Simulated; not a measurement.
Si under changes of volume

One of the cells (14.668 Å³/atom); the others are scaled copies at fixed shape and fractional positions:

```xyz
1
Lattice="2.6205 0.0000 0.0000 -1.3103 2.2695 0.0000 0.0000 0.0000 2.4664" Properties=species:S:1:pos:R:3 pbc="T T T"
Si    0.0000    0.0000    0.0000
```

This isn't the form of Si at room conditions, which is diamond.

- Program: an electronic-structure code
- Functional: r2SCAN
- Potentials or basis: built-in PAW
- Cutoff: 500 eV (not typed: the program's choice for these potentials)
- k mesh: 12 × 12 × 11
- Occupations: fermi-dirac, width 0.05 eV
- Spin: no spin polarisation

```csv
volume (Å³/atom),energy over the lowest point (meV/atom),pressure (GPa)
13.788,?,?
14.081,18.12,7.4
14.375,7.26,4.5
14.668,1.39,1.9
14.961,0.00,-0.4
15.255,2.66,-2.5
15.548,8.94,-4.3
```

Problem. What does the run at 13.788 Å³/atom give?

Solution. Energy over the lowest point 34.54 meV/atom; pressure 10.6 GPa.

Worked out: A Birch-Murnaghan fit of order 3 (a polynomial in V^(-2/3)) to the other rows has its minimum at 14.91 Å³/atom with B0 = V·E''(V) = 114 GPa and B' = 4.3 at fixed shape and positions, which overstates the stiffness. It gives 34.47 meV/atom at 13.788 Å³/atom, against the run's 34.54, and -dE/dV = 10.6 GPa, against 10.6.

Energies are extrapolated to zero smearing.

Caveats: the PAW data sets come from PBE, with cores solved anew for the run's functional, which leaves a small shift of forces and pressure.

Cost: 7 timed runs behind this (r2SCAN single point) took 1.2 to 1.8 s of wall time each (median 1.6 s), on one thread of Intel Xeon at 2.3 GHz. Launch command: `dft run input.yaml --threads 1 --pin off --max-ram 3584MiB --backend cpu --events-out ev --progress --plain --runs-dir out`. The hosts were shared with other jobs. The program was a development build.
